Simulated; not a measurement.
# HfS: energy over the lattice constants a and c, part 3 of 3

How does the energy of HfS (P-6m2, No. 187; 2 atoms in the cell) change over two coordinates at once? A grid of runs gives the map.

DFT PBEsol, scalar-relativistic, plane waves, PAW.

**11. Point (3.514 Å, 3.000 Å)**

input.yaml reads:

```yaml
crystal:
  lattice:
    - [3.5141, 0.0, 0.0]
    - [-1.75705, 3.0432998714, 0.0]
    - [0.0, 0.0, 3.0]
  atoms:
    - { symbol: Hf, position: [0.0, 0.0, 0.0] }
    - { symbol: S, position: [0.6666666667, 0.3333333333, 0.5] }
basis:
  ecutwfc: 420
kpoints:
  mp_grid: { grid: [15, 15, 14] }
hamiltonian:
  xc: pbesol
  pseudopotentials: { kind: paw, paw: { folder: soft_1 } }
scf:
  occupations: { method: gaussian, width: 0.15 }
output:
  forces: true
  stress: true
  eigenvalues: true
  write_density: true
  write_potential: true
  elf: true
  volumetric_format: npy
```

The run is started by

```console
dft run input.yaml --threads 1 --pin off --max-ram 2048MiB --backend cpu --events-out ev --progress --plain --runs-dir out
```

The program printed:

```text
Warning: <dir> the record states the generating functional pbe (its physics header spells it `PBE`), which answers neither for hamiltonian.xc's functional nor for the pbesol family's — results may be inconsistent (PPs are generated against a specific XC)
Warning: <dir> the record states the generating functional pbe (its physics header spells it `PBE`), which answers neither for hamiltonian.xc's functional nor for the pbesol family's — results may be inconsistent (PPs are generated against a specific XC)
Warning: RAYON_NUM_THREADS=1 ignored (pool sized by the plan → 1); use --threads N
Engine: dft, aarch64-unknown-linux-gnu
Pseudopotentials: kind: paw
Pseudopotential: Hf, paw, valence charge 26, recommended cutoff 420 eV (normal), <dir>
Pseudopotential: S, paw, valence charge 6, recommended cutoff 420 eV (normal), <dir>
Functional definition: PBEsol
  exchange = pbesol_x
  correlation = pbesol_c
Crystal: 2 atoms, lattice volume = 32.083 Å³
Basis set: ecut = 420 eV, 629 PW (Γ), exchange–correlation on 48×48×48 points (8 copies of the dense FFT grid, shifted against one another)
Bands: 20, of which v1, the nominal top of the filled ones, is band 16 counted from 1 (15 counted from 0)
Symmetry: 12 space group operations
Space group: P-6m2 (ITA 187), of the structure as read, at distance tolerance 3.2e-5 Å
k-points: 216 of 3150 (time reversal used)
Non-local potential: Hf, projectors of the file, l = 0: 3, l = 1: 2, l = 2: 2, l = 3: 3
Non-local potential: S, projectors of the file, l = 0: 2, l = 1: 2, l = 2: 1
PAW form: soft (Blöchl's): semilocal exchange-correlation on the pseudo side does not see the compensation charge
PAW frozen core: Hf, regenerated for the run's functional, and the local potential with it (the file was generated under x = pbe(κ = 0.804, μ = 0.2195149727645171), c = pbe(β = 0.06672455060314922))
PAW frozen core: S, regenerated for the run's functional, and the local potential with it (the file was generated under x = pbe(κ = 0.804, μ = 0.2195149727645171), c = pbe(β = 0.06672455060314922))
PAW one-centre angular grid: Hf, 590 points (default); XC on 64 Gauss nodes
PAW one-centre angular grid: S, 110 points (default); XC on 64 Gauss nodes
Initial density: superposition of atomic densities (chi_scale 0.1, normalization cell, long waves kept (reshape's long-wave potential 0.00 eV rms))
Initial wavefunctions: pseudopotential atomic-orbital guess
Functional: x = pbesol(κ = 0.804, μ = 0.12345679012345678), c = pbesol(β = 0.046)
SCF iter   1: F=—  HF=-16486.875556 eV  |F-HF|=—  |Δ(HF+E_count)|=         —  Δρ=5.06e-2  dr2=1.05e0  ethr=3.10e-3  ⟨swp⟩=5.4  Hψ=20064  notcnv=0
preconditioner: auto → none  [metal: Δε(μ)=0.011 eV  Ē_g=17.825 eV  σ=0.150 eV  W_gap=0.04  n_scr=8 (ndim 8)  ℏωp=35.9 eV  f_vac=0.000  D(μ)=0.47/eV (n_scr^D=0)  sad-step TF]
SCF iter   2: F=—  HF=-16486.640091 eV  |F-HF|=—  |Δ(HF+E_count)|=   2.35e-1  Δρ=2.64e-2  dr2=2.67e-1  ethr=3.10e-3  ⟨swp⟩=2.0  Hψ=6891  notcnv=0
SCF iter   3: F=—  HF=-16486.564808 eV  |F-HF|=—  |Δ(HF+E_count)|=   7.53e-2  Δρ=5.93e-3  dr2=8.28e-3  ethr=8.34e-4  ⟨swp⟩=2.0  Hψ=7778  notcnv=0
SCF iter   4: F=—  HF=-16486.545756 eV  |F-HF|=—  |Δ(HF+E_count)|=   1.91e-2  Δρ=2.42e-3  dr2=1.16e-3  ethr=2.59e-5  ⟨swp⟩=2.7  Hψ=10147  notcnv=0
SCF iter   5: F=—  HF=-16486.546908 eV  |F-HF|=—  |Δ(HF+E_count)|=   1.15e-3  Δρ=7.97e-4  dr2=2.82e-4  ethr=3.64e-6  ⟨swp⟩=2.0  Hψ=7805  notcnv=0
SCF iter   6: F=—  HF=-16486.546704 eV  |F-HF|=—  |Δ(HF+E_count)|=   2.04e-4  Δρ=1.33e-4  dr2=3.45e-6  ethr=8.80e-7  ⟨swp⟩=2.0  Hψ=7785  notcnv=0
SCF iter   7: F=—  HF=-16486.546706 eV  |F-HF|=—  |Δ(HF+E_count)|=   2.45e-6  Δρ=3.31e-5  dr2=2.00e-7  ethr=1.08e-8  ⟨swp⟩=2.4  Hψ=7984  notcnv=0
SCF iter   8: F=-16486.546706 eV  HF=-16486.546706 eV  |F-HF|=1.85e-9  |Δ(HF+E_count)|=   2.91e-8  Δρ=3.47e-6  dr2=2.65e-9  ethr=3.13e-10  ⟨swp⟩=11.4  Hψ=35688  notcnv=0
SCF 1 converged in 8 iterations: F = -16486.546706 eV  dr2 = 2.65e-9
SCF converged after 8 iterations
Free energy (F): -16486.546706 eV
Harris-Foulkes:  -16486.546706 eV  (|F-HF|=1.85e-9)
Internal energy: -16486.541852 eV  (E = F + TS)
E sigma→0 (E₀):  -16486.544279 eV
Entropy (-TS):   -0.004855 eV (-2.427 meV/atom)
Fermi energy:    18.209001 eV
--- Per-component energies (eV) ---
  E_band       = 40.029134
  E_kinetic    = 524.651753
  E_local      = -6820.674067  (includes V_loc(G=0)·N_el)
  E_nonlocal   = 100.293310
  E_hartree    = 3325.450200
  E_xc         = -356.718826
  E_vxc        = -342.817665  (∫ρ·V_xc dr)
  E_paw        = -8169.051283  (= ΣΔE_a)
  E_vpaw       = -72.323134  (= ΣTr[D̂ρ^β])
  E_aug_tail   = 0.000082  (compensation charges beyond the density's cutoff)
  E_ewald      = -5091.806026
  E_core_change = 1.313006  (= ΣΔE_core)
  E_smearing   = -0.004855  (= −TS)
  E_closure    = -0.000000  (closes the sum)
  Σ components = -16486.546706   (vs F -16486.546706, Δ=0.00e0)
--- Forces (eV/Å), atoms counted from 1 ---
  atom   1  Hf     0.00000000     0.00000000     0.00000000
  atom   2  S     -0.00000000    -0.00000000     0.00000000
  max |Σ_I F_I| component: 2.78e-17 eV/Å
--- Stress (GPa, compression-positive) ---
       -0.630141      -0.000000      -0.000000
        0.000000      -0.630141       0.000000
       -0.000000       0.000000      37.961913
  P = ⅓ Tr σ = 12.2339 GPa (122.339 kbar)
--- Band table (eV; the first three rows and the last of 216) ---
  k-point 0: bands = ["-43.8554", "-12.5131", "-12.5131", "-12.3091", "1.7406", "6.2049", "6.2049", "6.2197", "6.2197", "6.2464", "6.2567", "6.2699", "13.1998", "13.1998", "15.3425", "16.2918", "19.7166", "21.7116", "21.7116", "22.0009"]
  k-point 1: bands = ["-43.8532", "-12.5084", "-12.5084", "-12.3547", "1.8325", "6.2065", "6.2065", "6.2187", "6.2187", "6.2437", "6.2549", "6.2700", "13.2444", "13.2444", "14.8605", "16.5829", "19.9361", "20.6204", "20.6204", "23.0739"]
  k-point 2: bands = ["-43.8470", "-12.4952", "-12.4952", "-12.4806", "2.0983", "6.2061", "6.2061", "6.2208", "6.2208", "6.2327", "6.2540", "6.2701", "13.3697", "13.3697", "13.8334", "17.2680", "19.5423", "19.5423", "20.4210", "23.6868"]
  k-point 215: bands = ["-43.7980", "-13.0553", "-12.6262", "-12.5830", "3.8500", "6.2064", "6.2099", "6.2357", "6.2561", "6.2566", "6.2594", "6.3224", "10.7794", "11.1503", "13.8475", "18.5646", "20.2011", "21.8176", "23.6696", "24.4791"]
```

Run time: 16 s. Hardware: 1 thread of Arm Neoverse V2, shared host; peak memory 0.41 GiB.

Density in a lattice plane of the grid's cell (edges 3.51 and 3.00 Å, at 0.000 of the third edge), which holds Hf.

Ten even steps from ' ' (0.18 e/Å³) to '@' (59.56 e/Å³):
```
%%**==::                                  ::==**
====::..                                  ..::==
::....                                      ....
                                                
                                                
                                                
                                                
                                                
                                                
                                                
                                                
                                                
                                                
                                                
::....                                      ....
====::..                                  ..::==
%%**==::                                  ::==**
@@%%++::..                              ..::++%%
```
Columns run along the first of these edges and rows up along the second, over one cell in 24 and 18 even steps from the bottom left corner. Atoms in the plane (fractional): Hf at (1.00, 0.00).

ELF in the same plane.

Ten even steps from ' ' (0.14) to '@' (0.85):
```
@@@@@@@@%%**==..    ..::::::..    ..==**%%@@@@@@
@@@@@@%%##++::      ..::--::..      ::++##%%@@@@
@@@@%%##++--..    ..::--==--::..    ..--++##%%@@
%%####++--..      ::--==++==--::      ..--++####
**++==::..      ::==++******++==::      ..::==++
::::..      ..::==++**######**++==::..      ..::
......    ..::==++**##########**++==::..    ....
........::::==++**##############**++==::::......
::::::::::--==++**##############**++==--::::::::
........::::==++**##############**++==::::......
......    ..::==++**##########**++==::..    ....
::::..      ..::==++**######**++==::..      ..::
**++==::..      ::==++******++==::      ..::==++
%%####++--..      ::--==++==--::      ..--++####
@@@@%%##++--..    ..::--==--::..    ..--++##%%@@
@@@@@@%%##++::      ..::--::..      ::++##%%@@@@
@@@@@@@@%%**==..    ..::::::..    ..==**%%@@@@@@
@@@@@@@@@@##==::    ....::....    ::==##@@@@@@@@
```
Columns run along the first of these edges and rows up along the second, over one cell in 24 and 18 even steps from the bottom left corner. Atoms in the plane (fractional): Hf at (1.00, 0.00).

Both are smooth fields of the valence electrons: close to the nuclei they are not physical.

Outside the cores ELF peaks at 0.86 beside S, off the lines to its neighbours, 0.9 Å from S; 0.85 on the S–Hf line, 0.8 Å from S; 0.69 between the atoms, 2.0 Å from Hf.

Energy on the map's scale: 225 meV/atom.

**12. Point (3.592 Å, 3.136 Å)**

input.yaml, as its differences from that of step 11:

```diff
@@ -2,5 +2,5 @@
   lattice:
-    - [3.5141, 0.0, 0.0]
-    - [-1.75705, 3.0432998714, 0.0]
-    - [0.0, 0.0, 3.0]
+    - [3.5924, 0.0, 0.0]
+    - [-1.7962, 3.1111096606, 0.0]
+    - [0.0, 0.0, 3.1364]
   atoms:
@@ -21,5 +21 @@
   eigenvalues: true
-  write_density: true
-  write_potential: true
-  elf: true
-  volumetric_format: npy
```

The run is started by

```console
dft run input.yaml --threads 1 --pin off --max-ram 2048MiB --backend cpu --events-out ev --progress --plain --runs-dir out
```

The program printed (excerpt; [...] marks lines left out):

```text
[...]
SCF converged after 8 iterations
Free energy (F): -16486.707874 eV
[...]
E sigma→0 (E₀):  -16486.705854 eV
Entropy (-TS):   -0.004041 eV (-2.020 meV/atom)
Fermi energy:    16.584883 eV
[...]
--- Forces (eV/Å), atoms counted from 1 ---
  atom   1  Hf     0.00000000     0.00000000     0.00000000
  atom   2  S     -0.00000000     0.00000000     0.00000000
[...]
--- Stress (GPa, compression-positive) ---
      -12.425890       0.000000      -0.000000
        0.000000     -12.425890       0.000000
       -0.000000       0.000000      12.411889
  P = ⅓ Tr σ = -4.1466 GPa (-41.466 kbar)
--- Band table (eV; the first three rows and the last of 216) ---
  k-point 0: bands = ["-45.8428", "-14.4435", "-14.4435", "-14.3513", "0.5470", "4.2061", "4.2061", "4.2101", "4.2101", "4.2422", "4.2431", "4.2583", "11.8655", "11.8655", "13.9951", "14.2024", "17.5275", "19.6039", "19.6039", "19.9119"]
[...]
```

It took 15 s on 1 thread of Arm Neoverse V2, shared host; peak memory 0.42 GiB.

On the map this point reads 144 meV/atom.

**13. Point (3.514 Å, 3.682 Å)**

input.yaml, as its differences from that of step 12:

```diff
@@ -2,5 +2,5 @@
   lattice:
-    - [3.5924, 0.0, 0.0]
-    - [-1.7962, 3.1111096606, 0.0]
-    - [0.0, 0.0, 3.1364]
+    - [3.5141, 0.0, 0.0]
+    - [-1.75705, 3.0432998714, 0.0]
+    - [0.0, 0.0, 3.6818]
   atoms:
```

The run is started by

```console
dft run input.yaml --threads 1 --pin off --max-ram 2048MiB --backend cpu --events-out ev --progress --plain --runs-dir out
```

The program printed (excerpt; [...] marks lines left out):

```text
[...]
SCF converged after 8 iterations
Free energy (F): -16486.550160 eV
[...]
E sigma→0 (E₀):  -16486.549307 eV
Entropy (-TS):   -0.001707 eV (-0.854 meV/atom)
Fermi energy:    14.774685 eV
[...]
--- Forces (eV/Å), atoms counted from 1 ---
  atom   1  Hf    -0.00000000     0.00000000     0.00000000
  atom   2  S     -0.00000000     0.00000000     0.00000000
[...]
--- Stress (GPa, compression-positive) ---
      -17.493089       0.000000       0.000000
       -0.000000     -17.493089       0.000000
        0.000000       0.000000     -22.993122
  P = ⅓ Tr σ = -19.3264 GPa (-193.264 kbar)
--- Band table (eV; the first three rows and the last of 216) ---
  k-point 0: bands = ["-48.3820", "-17.0706", "-16.8144", "-16.8144", "-0.7468", "1.6490", "1.6517", "1.6517", "1.6528", "1.6528", "1.6977", "1.7224", "10.7708", "11.1939", "11.1939", "11.8738", "15.4478", "16.8351", "16.8351", "17.0478"]
[...]
```

Wall time 16 s (1 thread of Arm Neoverse V2, shared host); peak memory 0.43 GiB.

On the map this point reads 223 meV/atom.

**14. All points together**

49 points were computed. Energies in meV/atom, from the relaxed crystal:

| lattice constant c (Å) ↓, lattice constant a (and b) (Å) → | 3.122 | 3.201 | 3.279 | 3.357 | 3.436 | 3.514 | 3.592 |
| --- | --- | --- | --- | --- | --- | --- | --- |
| 3.818 | 213 | 158 | 149 | 181 | 246 | 339 | 454 |
| 3.682 | 164 | 91 | 68 | 86 | 140 | 223 | 330 |
| 3.546 | 160 | 65 | 22 | 23 | 62 | 132 | 227 |
| 3.409 | 213 | 89 | 21 | 0 | 19 | 72 | 153 |
| 3.273 | 335 | 176 | 76 | 28 | 23 | 56 | 120 |
| 3.136 | 541 | 339 | 203 | 123 | 91 | 100 | 144 |
| 3.000 | 853 | 602 | 423 | 306 | 243 | 225 | 246 |

The pressure (GPa) at each point:

```csv
"lattice constant c (Å) ↓, lattice constant a (and b) (Å) →",3.122,3.201,3.279,3.357,3.436,3.514,3.592
3.818,4,−3,−10,−15,−19,−21,−24
3.682,11,2,−5,−11,−16,−19,−22
3.546,20,9,1,−6,−12,−16,−20
3.409,31,18,8,0,−7,−12,−16
3.273,45,30,18,8,0,−6,−11
3.136,62,45,31,19,10,2,−4
3.000,83,63,47,33,21,12,5
```

**15. What came out**

This closing draws on all 3 parts. Changes of volume or cell count from the first structure of part 1.

| quantity | value |
| --- | --- |
| relaxed cell | a = 3.357 Å, b = 3.357 Å, c = 3.409 Å, α = 90.00°, β = 90.00°, γ = 120.00° |
| space group (0.01 Å) | P-6m2 (No. 187) |
| volume | 16.64 Å³/atom |
| lowest point | (3.357 Å, 3.409 Å), 0 meV/atom |
| highest computed point | (3.122 Å, 3.000 Å), 853 meV/atom above the lowest |
| pressure (GPa) | −24 at (3.592 Å, 3.818 Å) to 83 at (3.122 Å, 3.000 Å); 0 at the lowest point |
| time for all points | 11 min on 1 thread, shared host |

In words: Relaxation lowered the volume by 2.2 %. The lowest computed point is at (3.357 Å, 3.409 Å), which is the relaxed crystal itself. The grid shows no other well, apart from its symmetry copies. The highest computed point, (3.122 Å, 3.000 Å), lies 853 meV/atom above the lowest. Round the minimum the valley is somewhat tilted: raising lattice constant a (and b) shifts the best value of lattice constant c downwards (coupling k₁₂/√(k₁₁k₂₂) about 0.5). Spin-orbit coupling is left out for Hf.
